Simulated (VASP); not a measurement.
# AlP: equation of state with LDA

Crystal: AlP.

```
CELL_PARAMETERS angstrom
0.00000 2.71752 2.71752
2.71752 0.00000 2.71752
2.71752 2.71752 0.00000
ATOMIC_POSITIONS crystal
P 0.75000 0.75000 0.75000
Al 0.00000 0.00000 0.00000
```

```
Program                : VASP 6.6.1
Task                   : equation of state
Functional             : LDA
Potentials or basis    : VASP PAW LDA potentials, release 64 (P, Al)
Cutoff                 : 520 eV
k mesh                 : 8 × 8 × 8
Occupations            : gaussian, width 0.02 eV
Spin                   : no spin polarisation
Ladder                 : gaps
Further INCAR settings : ALGO = Fast; EDIFF = 1e-06
```

- Equilibrium volume: 20.07 Å³/atom
- Bulk modulus: 90 GPa
- Pressure derivative of the bulk modulus: 4.1 (rough: it moves with the points fitted)

Energy against volume, from the lowest point:
| volume (Å³/atom) | energy (meV/atom) |
| --- | --- |
| 19.266 | 9.77 |
| 19.667 | 2.38 |
| 20.069 | 0.00 |
| 20.470 | 2.14 |
| 20.871 | 8.36 |

All runs of the series together: 30 s on 1 thread of Intel(R) Xeon(R) Platinum 8488C (Sapphire Rapids) (shared host).
